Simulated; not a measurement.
# LiO (P6_3/mmc), zone-centre modes

Theory: DFT PBE, scalar-relativistic, plane waves, PAW. The runs took a 420 eV cutoff, a Γ-centred 12×12×4 mesh and Gaussian smearing (0.05 eV). No spin polarisation.

Reference structure (relaxed at this level; it needn't be the usual structure):

```
Li O
1.0
     3.16019    0.00000    0.00000
    -1.58009    2.73680    0.00000
     0.00000    0.00000    7.68991
Li O
4 4
Direct
  0.33333 0.66667 0.75000
  0.66667 0.33333 0.25000
  0.00000 0.00000 0.00000
  0.00000 0.00000 0.50000
  0.33333 0.66667 0.14968
  0.33333 0.66667 0.35032
  0.66667 0.33333 0.85032
  0.66667 0.33333 0.64968
```

Harmonic modes by finite displacements of 0.02 Å, without the LO–TO term.

Q: At this geometry, is the structure stable against these modes?

A: Yes: no mode is imaginary beyond 10 cm⁻¹, and only the three translations lie near zero.

Q: List the wavenumbers in cm⁻¹.

A: 0, 0, 0, 122, 122, 176, 176, 242, 254, 257, 257, 287, 287, 319, 319, 467, 484, 484, 484, 484, 488, 503, 757, 793.

Cost: 1 run of about 1.8 core-minutes, on Arm Neoverse V1 (shared hosts).